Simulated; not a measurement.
# Zone-centre phonons of MgSe at 1 GPa: input and output

Method: DFT PBEsol, scalar-relativistic, plane waves, PAW.

Launched with:
```bash
dft run input.yaml --threads 1 --pin off --max-ram 1228MiB --backend cpu --events-out ev --progress --plain --runs-dir out
```

Input (bare energies are in eV):
```yaml
crystal:
  lattice:
    - [0.0, 2.9485820959, 2.9485820959]
    - [2.9485820959, 0.0, 2.9485820959]
    - [2.9485820959, 2.9485820959, 0.0]
  atoms:
    - { symbol: Mg, position: [0.0, 0.0, 0.0] }
    - { symbol: Se, position: [0.25, 0.25, 0.25] }
basis:
  ecutwfc: 420
kpoints:
  mp_grid: { grid: [8, 8, 8] }
hamiltonian:
  xc: pbesol
scf:
  occupations: { method: fixed }
output:
  eigenvalues: true
phonons:
  method: dfpt
  dielectric: true
  rigid_motions: translations
  eigenvectors: true
```

The end of the output:
```
--- Phonons (Γ-DFPT): 2 representative perturbations + reference, on 95 of 512 k-points (Σ response iterations 6) ---
  k mesh reduced under 4 symmetry operations, with k and −k counted as one. Each operation leaves every solved perturbation unchanged. A smaller set is not considered because the run solves the response ...
  ASR residual: 1.535e-4 → 0.000e0 eV/Å²; symmetrization residual: 2.303e-6 eV/Å²
  ASR residual per site (eV/Å²): 1.08e-4 1.53e-4
  Γ frequencies (cm⁻¹): 0.00 0.00 0.00 278.30 278.30 278.30
  ε∞ (high-frequency dielectric tensor):
        4.759639     0.000000     0.000000
        0.000000     4.759639     0.000000
        0.000000     0.000000     4.759639
  ε⁰ (static dielectric tensor: ions relaxed, cell fixed):
        7.112644    -0.000000     0.000000
       -0.000000     7.112644    -0.000000
        0.000000    -0.000000     7.112644
  ε⁰ − ε∞ (ionic part):
        2.353005    -0.000000     0.000000
       -0.000000     2.353005    -0.000000
        0.000000    -0.000000     2.353005
  softest optical mode at Γ: 278.30 cm⁻¹; the repairs (sum rule, projections) moved no ω² at Γ by more than (1.17 cm⁻¹)²
  Born effective charges Z* (e; rows j = field, columns β = displacement):
    site 0:
         1.87859   -0.00000   -0.00000
        -0.00000    1.87859    0.00000
         0.00000    0.00000    1.87859
    site 1:
        -1.87859    0.00000    0.00000
         0.00000   -1.87859   -0.00000
        -0.00000   -0.00000   -1.87859
  Z* charge neutrality: 2.172e-4 e pre-enforcement
  solved inside a basis spanned on kpoints, on 8×8×8 k-points, its susceptibility summed on 12×12×12: ε∞ is read to err by 1.2e-2, Z* by 1.7e-2 e (field_mesh: kpoints solves on kpoints); Z* is corrected for ...
  optical modes at Γ without the LO–TO term, one row a degenerate level:
      ω (cm⁻¹) modes IR ((D/Å)²/amu)
        278.30      3            13.1426
  optical modes at Γ + LO–TO along q̂ = [1.0000, 0.0000, 0.0000]:
      ω (cm⁻¹) modes IR ((D/Å)²/amu)
        278.30      2             8.7618
        340.21      1             4.3809
  optical modes at Γ + LO–TO along q̂ = [0.0000, 1.0000, 0.0000]:
      ω (cm⁻¹) modes IR ((D/Å)²/amu)
        278.30      2             8.7618
        340.21      1             4.3809
  optical modes at Γ + LO–TO along q̂ = [0.0000, 0.0000, 1.0000]:
      ω (cm⁻¹) modes IR ((D/Å)²/amu)
        278.30      2             8.7618
        340.21      1             4.3809
```

This zinc-blende form isn't the usual stable structure of the compound.

Timing: the PBEsol phonon run behind this took 2 min on one thread (processor not recorded). The program was a development build.
